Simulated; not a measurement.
# Straining Cu2O

Level of theory: DFT PBEsol, scalar-relativistic, plane waves, PAW. (420 eV cutoff, 8×8×8 k-mesh, Gaussian smearing of 0.02 eV, no spin polarisation)

Reference structure (relaxed):

```yaml
crystal:
  lattice:
    - [4.22235, 0.00000, 0.00000]
    - [0.00000, 4.22235, 0.00000]
    - [0.00000, 0.00000, 4.22235]
  atoms:
    - { symbol: Cu, position: [0.25000, 0.25000, 0.25000] }
    - { symbol: Cu, position: [0.25000, 0.75000, 0.75000] }
    - { symbol: Cu, position: [0.75000, 0.75000, 0.25000] }
    - { symbol: Cu, position: [0.75000, 0.25000, 0.75000] }
    - { symbol: O, position: [0.00000, 0.00000, 0.00000] }
    - { symbol: O, position: [0.50000, 0.50000, 0.50000] }
```

Deformation: uniaxial strain along a, with the lengths of b and c and the atoms relaxed and the angles held, all within the symmetry that the strain leaves. Energies are extrapolated to zero smearing. Gaps are Kohn–Sham gaps over the whole zone.

**Question.** Give the structure at -2.0 %.

**Answer.**
```yaml
crystal:
  lattice:
    - [4.13791, 0.00000, 0.00000]
    - [0.00000, 4.26179, 0.00000]
    - [0.00000, 0.00000, 4.26179]
  atoms:
    - { symbol: Cu, position: [0.25000, 0.25000, 0.25000] }
    - { symbol: Cu, position: [0.25000, 0.75000, 0.75000] }
    - { symbol: Cu, position: [0.75000, 0.75000, 0.25000] }
    - { symbol: Cu, position: [0.75000, 0.25000, 0.75000] }
    - { symbol: O, position: [0.00000, 0.00000, 0.00000] }
    - { symbol: O, position: [0.50000, 0.50000, 0.50000] }
```
Space group P4_2/nnm (134), 0.4 meV/atom over the relaxed crystal.

Run times: 14 of the runs behind this (inputs of 6 atoms) took 10 s to 2.6 min of wall time each (median 29 s), on one thread of Arm Neoverse V1. Of these: PBEsol single point, 10 s; PBEsol cell relaxation (6 runs), 2.1 to 2.6 min each. Launch command: `dft run input.yaml --threads 1 --pin off --max-ram 2560MiB --backend cpu --events-out ev --progress --plain --runs-dir out`. The times give a sense of scale, and aren't a controlled comparison. The hosts were shared with other jobs. The program was a development build.
